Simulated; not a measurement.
Runs of the program on AlGaP2. The structure is tetragonal, space group P-4m2 (No. 115). The conventional cell has a = 3.865 Å, b = 3.865 Å, c = 5.456 Å, α = 90.00°, β = 90.00°, γ = 90.00°. Around Ga (site symmetry -4m2) lie 4 P at 2.37 Å. Around P (site symmetry 2mm) lie 2 Al at 2.36 Å and 2 Ga at 2.37 Å. Around Al (site symmetry -4m2) lie 4 P at 2.36 Å. The cell comes from a database or a generator and needn't be the stable form of this composition.

```tsv
task	level	cutoff (eV)	gap on the mesh (eV)	pressure (GPa)	V0 of scaled cells (Å³/atom)	B0 (GPa)	largest force (eV/Å)
band structure	LDA	252	1.49	(c)	-	-	0.08
band structure	r2SCAN	252	1.92	(d)	-	-	0.02
equation of state	LDA	-	-	-	19.83	90	-
equation of state	PBEsol	-	-	-	20.29	(a)	-
band structure	PBEsol	252	(b)	-0.4	-	-	0.05
```

Alike in all rows: potentials or basis all-electron LAPW, scalar-relativistic; no spin polarisation; cell as given; k mesh 7 × 7 × 5; smearing fermi-dirac 0.05 eV; basis error allowed 0.002 eV/atom.

Question: Estimate the missing entries.

Answer: (a) 86; (b) 1.50; (c) -2.3; (d) 0.2.

Caveats: the cell was scaled at fixed shape and fractional positions, which overstates the stiffness of a crystal with free parameters, most of all of layers and chains (some runs).

A k mesh can miss the band edges, and the runs leave out spin-orbit coupling on Ga.

Runs at the PBE level aren't shown here.

Wall times with 4 atoms in the input: PBEsol band structure, 22 s; LDA band structure, 23 s; r2SCAN band structure, 24 s; LDA equation of state, 2.4 min; PBEsol equation of state, 2.4 min. They ran on 2 threads of Arm Neoverse V1 or Arm Neoverse V2. Each time covers all that its run computed. The hosts were shared with other jobs. The program was a development build.
